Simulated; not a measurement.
Runs of the program on AlRh. The structure is cubic, space group Pm-3m (No. 221). Conventional cell: a = 2.977 Å, b = 2.977 Å, c = 2.977 Å, α = 90.00°, β = 90.00°, γ = 90.00°. Around Rh (site symmetry m-3m) lie 8 Al at 2.58 Å. Al (site symmetry m-3m) has 8 Rh at 2.58 Å as nearest neighbours. The cell comes from a database or a generator and needn't be the stable form of this composition.

| task | level | cutoff (eV) | pressure (GPa) | V0 of scaled cells (Å³/atom) | B0 (GPa) |
| --- | --- | --- | --- | --- | --- |
| equation of state | r2SCAN | - | - | 13.21 | 214 |
| band structure | LDA | 246 | -6.2 | - | - |
| band structure | r2SCAN | 246 | 0.2 | - | - |
| equation of state | LDA | - | - | (a) | (b) |
| band structure | PBEsol | 246 | -1.2 | - | - |

Alike in all rows: potentials or basis all-electron LAPW, scalar-relativistic; no spin polarisation; cell as given; k mesh 9 × 9 × 9; smearing fermi-dirac 0.05 eV; basis error allowed 0.001 eV/atom.

Question: Fill in the values left out.

Answer: (a) 12.81; (b) 225.

Timing: 5 timed runs behind this (inputs of 2 atoms) took 8.2 to 76 s of wall time each (median 11 s), on one thread of Arm Neoverse V2 or Intel Xeon at 2.7 GHz. Of these: LDA band structure, 8.2 s; r2SCAN equation of state, 76 s. Each time covers all that its run computed. The hosts were shared, and the program was a development build.
